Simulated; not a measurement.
Input and command of a calculation (plane waves; scalar-relativistic PAW potentials unless the input names others):

```yaml
crystal:
  lattice:
    - [-2.8798085561, 2.8798085561, 2.4729186512]
    - [2.8798085561, -2.8798085561, 2.4729186512]
    - [2.8798085561, 2.8798085561, -2.4729186512]
  atoms:
    - { symbol: B, position: [0.25, 0.25, 0.0] }
    - { symbol: B, position: [0.75, 0.75, 0.0] }
    - { symbol: W, position: [0.6706273356, 0.1706273356, 0.8412546712] }
    - { symbol: W, position: [0.1706273356, 0.3293726644, 0.5] }
    - { symbol: W, position: [0.3293726644, 0.8293726644, 0.1587453288] }
    - { symbol: W, position: [0.8293726644, 0.6706273356, 0.5] }
basis:
  ecutwfc: "800 eV"
kpoints:
  mp_grid: { grid: [10, 10, 10] }
hamiltonian:
  xc: pbe
  hubbard: { sites: [{ species: W, l: d, u_eff: 3.0 }], double_counting: fll }
scf:
  occupations: { method: fermi_dirac, width: 0.2 }
output:
  forces: true
  eigenvalues: true
  stress: true
relax:
  adjacent_minimum: "off"
  f_tol: 0.01
  max_steps: 30
  cell: { stress_tol: 0.1, fix: [volume] }
```

```bash
dft run input.yaml --threads 2 --pin off --max-ram 5120MiB --backend cpu --events-out ev --progress --plain --runs-dir out
```

Abridged log:
```
Basis set: ecut = 800 eV, 4207 PW (Γ), exchange–correlation on 90×90×90 points (8 copies of the dense FFT grid, shifted against one another)
Bands: 40, of which v1, the nominal top of the filled ones, is band 31 counted from 1 (30 counted from 0)
Symmetry: 16 space group operations
k-points: 102 of 1000
SCF iter   1: F=—  HF=-41839.433697 eV  |F-HF|=—  |Δ(HF+E_count)|=         —  Δρ=8.36e-2  dr2=9.52e0  ethr=3.10e-3  ⟨swp⟩=4.8  Hψ=15615  notcnv=0
SCF iter   2: F=—  HF=-41837.543035 eV  |F-HF|=—  |Δ(HF+E_count)|=    1.89e0  Δρ=3.74e-2  dr2=1.39e0  ethr=3.10e-3  ⟨swp⟩=2.6  Hψ=7422  notcnv=0
SCF iter   3: F=—  HF=-41837.475886 eV  |F-HF|=—  |Δ(HF+E_count)|=   6.71e-2  Δρ=9.97e-3  dr2=4.27e-2  ethr=2.24e-3  ⟨swp⟩=2.6  Hψ=7470  notcnv=0
SCF iter   4: F=—  HF=-41837.499150 eV  |F-HF|=—  |Δ(HF+E_count)|=   2.33e-2  Δρ=1.90e-3  dr2=1.63e-3  ethr=6.88e-5  ⟨swp⟩=2.2  Hψ=6650  notcnv=0
SCF iter   5: F=—  HF=-41837.499636 eV  |F-HF|=—  |Δ(HF+E_count)|=   4.87e-4  Δρ=3.85e-4  dr2=1.35e-4  ethr=2.64e-6  ⟨swp⟩=2.0  Hψ=5616  notcnv=0
SCF iter   6: F=—  HF=-41837.499628 eV  |F-HF|=—  |Δ(HF+E_count)|=   8.68e-6  Δρ=9.30e-5  dr2=7.65e-6  ethr=2.19e-7  ⟨swp⟩=2.0  Hψ=5546  notcnv=0
SCF iter   7: F=—  HF=-41837.499586 eV  |F-HF|=—  |Δ(HF+E_count)|=   4.22e-5  Δρ=1.38e-5  dr2=1.17e-7  ethr=1.23e-8  ⟨swp⟩=2.0  Hψ=5545  notcnv=0
SCF iter   8: F=-41837.499586 eV  HF=-41837.499586 eV  |F-HF|=1.60e-9  |Δ(HF+E_count)|=   4.39e-9  Δρ=2.29e-6  dr2=3.61e-9  ethr=1.61e-10  ⟨swp⟩=6.1  Hψ=15624  notcnv=0
SCF 1 converged in 8 iterations: F = -41837.499586 eV  dr2 = 3.61e-9
relax step   1: F+E_penalty+E_count = -41837.49958552 eV  Δ(F+E_penalty+E_count) = +0.000e0 eV  max|allowed force component| = 1.278e-1 eV/Å  Δτ_max = 0.0000 Å  P = -24.618 GPa  Ω = 82.035 Å³  fix = [volume]  reactions: volume -24.618 GPa (8 SCF iters, dr2 threshold 1.00e-7 eV, accepted)
Initial density: handed on by an earlier stage of this run
Initial wavefunctions: those handed on with the density
   ...
SCF iter   2: F=—  HF=-41837.504557 eV  |F-HF|=—  |Δ(HF+E_count)|=   7.35e-4  Δρ=1.68e-3  dr2=2.79e-3  ethr=1.29e-5  ⟨swp⟩=1.0  Hψ=4085  notcnv=0
SCF iter   3: F=—  HF=-41837.504140 eV  |F-HF|=—  |Δ(HF+E_count)|=   4.17e-4  Δρ=3.03e-4  dr2=9.33e-5  ethr=4.50e-6  ⟨swp⟩=2.1  Hψ=5311  notcnv=0
SCF iter   4: F=—  HF=-41837.504132 eV  |F-HF|=—  |Δ(HF+E_count)|=   8.70e-6  Δρ=9.16e-5  dr2=4.12e-6  ethr=1.50e-7  ⟨swp⟩=2.0  Hψ=5364  notcnv=0
SCF iter   5: F=—  HF=-41837.504094 eV  |F-HF|=—  |Δ(HF+E_count)|=   3.78e-5  Δρ=1.44e-5  dr2=1.19e-7  ethr=6.65e-9  ⟨swp⟩=2.2  Hψ=6068  notcnv=0
SCF iter   6: F=—  HF=-41837.504094 eV  |F-HF|=—  |Δ(HF+E_count)|=   5.91e-9  Δρ=2.70e-6  dr2=3.37e-9  ethr=1.92e-10  ⟨swp⟩=2.0  Hψ=5700  notcnv=0
SCF iter   7: F=-41837.504094 eV  HF=-41837.504094 eV  |F-HF|=2.91e-11  |Δ(HF+E_count)|=   1.09e-9  Δρ=5.57e-7  dr2=1.04e-10  ethr=1.00e-12  ⟨swp⟩=5.3  Hψ=16300  notcnv=0
the search or the solves at the SCF's close seem to have found levels that the self-consistency loop had missed (the run counts 1). By its estimate they hold under 1e-12 electrons; where the run keeps them, the occupations were computed again with them
SCF 3 converged in 7 iterations: F = -41837.504094 eV  dr2 = 1.04e-10
relax step   3: F+E_penalty+E_count = -41837.50409374 eV  Δ(F+E_penalty+E_count) = -4.508e-3 eV  max|allowed force component| = 2.963e-3 eV/Å  Δτ_max = 0.0110 Å  P = -24.447 GPa  Ω = 82.035 Å³  energy of the carried Pulay correction = -1.280e-19 eV  fix = [volume]  reactions: volume -24.447 GPa (7 SCF iters, accepted)
Initial wavefunctions: pseudopotential atomic-orbital guess (no wavefunctions were taken with the density)
SCF iter   1: F=—  HF=-41837.504094 eV  |F-HF|=—  |Δ(HF+E_count)|=         —  Δρ=7.04e-6  dr2=5.86e-10  ethr=3.83e-9  ⟨swp⟩=4.1  Hψ=29406  notcnv=0
SCF iter   2: F=-41837.504094 eV  HF=-41837.504094 eV  |F-HF|=2.60e-8  |Δ(HF+E_count)|=   1.32e-8  Δρ=3.56e-6  dr2=1.61e-10  ethr=1.00e-12  ⟨swp⟩=6.0  Hψ=19826  notcnv=0
SCF 4 converged in 2 iterations: F = -41837.504094 eV  dr2 = 1.61e-10
SCF converged after 2 iterations
Free energy (F): -41837.504094 eV
Harris-Foulkes:  -41837.504094 eV  (|F-HF|=2.60e-8)
Internal energy: -41837.087160 eV  (E = F + TS)
E sigma→0 (E₀):  -41837.295627 eV
Entropy (-TS):   -0.416934 eV (-69.489 meV/atom)
Fermi energy:    19.243677 eV
--- Forces (eV/Å), atoms counted from 1 ---
  atom   1  B      0.00000000     0.00000000     0.00000000
  atom   2  B      0.00000000     0.00000000     0.00000000
  atom   3  W     -0.00296333    -0.00296333     0.00000000
  atom   4  W      0.00296333    -0.00296333     0.00000000
  atom   5  W      0.00296333     0.00296333     0.00000000
  atom   6  W     -0.00296333     0.00296333     0.00000000
--- Stress (GPa, compression-positive) ---
      -24.450569       0.000000       0.000000
        0.000000     -24.450569       0.000000
        0.000000       0.000000     -24.440523
  P = ⅓ Tr σ = -24.4472 GPa (-244.472 kbar)
Occupation matrices written to <dir>
--- Relaxed structure (3 steps of the walk, 2 accepted, 1 SCFs on fresh bases) ---
  F+E_penalty+E_count = -41837.50409369 eV   max|allowed force component| = 2.963e-3 eV/Å   (the final SCF, on the basis selected at the relaxed cell)
  cell:  # Å, volume = 82.0346 Å³
    - [-2.87533927, 2.87533927, 2.48061218]
    - [2.87533927, -2.87533927, 2.48061218]
    - [2.87533927, 2.87533927, -2.48061218]
  atoms:
    - { symbol: B, position: [0.25000000, 0.25000000, 0.0] }
    - { symbol: B, position: [0.75000000, 0.75000000, 0.0] }
    - { symbol: W, position: [0.67197585, 0.17197585, 0.84395170] }
    - { symbol: W, position: [0.17197585, 0.32802414, 0.5] }
    - { symbol: W, position: [0.32802414, 0.82802414, 0.15604829] }
    - { symbol: W, position: [0.82802414, 0.67197585, 0.5] }
```

Apart from outputs and empty bands, the input differs from a reference run on usual settings in scf.occupations.method: "gaussian" → "fermi_dirac"; scf.occupations.width: 0.1 → 0.2; basis.ecutwfc: 420 → "800 eV"; hamiltonian.hubbard: not typed → {"sites": [{"species": "W", "l": "d", "u_eff": 3.0}], "double_counting": "fll"}. The reference, at the same start, ended its own course with pressure -25.59 GPa, largest force 0.001 eV/Å, no gap on the mesh. This run converged in 22 SCF iterations over all its steps (reference: 24) with an energy at zero smearing 2.5 eV/atom above the reference's (the Hamiltonian itself differs), pressure -24.45 GPa, largest force 0.004 eV/Å, no gap on the mesh. Its smearing width is looser than usual. The Hamiltonian differs as well, so the change in the result can't be put down to that alone.

It took 52 s on 2 threads of Intel(R) Xeon(R) 6975P-C (Granite Rapids), on a shared host, peak memory 1.5 GiB.